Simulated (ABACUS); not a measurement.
Crystal: CuI.

```
I Cu
1.0
     4.31000    0.00000    0.00000
    -2.15500    3.73257    0.00000
     0.00000    0.00000    7.09000
I Cu
2 2
Direct
  0.66667 0.33333 0.88500
  0.33333 0.66667 0.38500
  0.66667 0.33333 0.50000
  0.33333 0.66667 0.00000
```

Measurements of this composition are mostly on another form, of space group No. 216.

* Program: ABACUS 3.10.1
* Task: single point
* Functional: PBE
* Potentials or basis: PseudoDojo NC SR 0.4.1 PBE standard
* Cutoff: 1252 eV
* Density cutoff: 5007 eV
* Basis: plane waves
* k mesh: 7 × 7 × 4
* Occupations: fermi-dirac, width 0.05 eV
* Spin: no spin polarisation

On this cell: largest force 0.162 eV/Å; band gap on the k mesh 1.08 eV, direct.

The same run follows on a disturbed copy (atoms moved at random, drawn with an rms of 0.05 Å):

```
CELL_PARAMETERS angstrom
4.31000 0.00000 0.00000
-2.15500 3.73257 0.00000
0.00000 0.00000 7.09000
ATOMIC_POSITIONS crystal
I 0.64888 0.31921 0.88776
I 0.32416 0.66750 0.38292
Cu 0.66339 0.32588 0.49708
Cu 0.34177 0.67623 0.00209
```

What changes?

The energy moves by +6.4 meV/atom; largest force 0.461 eV/Å; band gap on the k mesh 1.09 eV, direct.

Forces on the atoms (eV/Å):
```
I    0.130  0.316 -0.309
I    0.114 -0.109 -0.064
Cu  -0.117  0.080  0.214
Cu  -0.127 -0.287  0.158
```

Caveats: spin-orbit coupling is left out, which moves the levels of the heavy elements.

Of two timed runs behind this (PBE single point; inputs of 4 atoms), the shorter needed 40 s of wall time and the longer 2.8 min, on 4 MPI ranks of Intel Xeon Platinum 8488C (Sapphire Rapids). Launch command: `OMP_NUM_THREADS=1 mpirun -np 4 abacus > log`. The hosts were shared with other jobs.
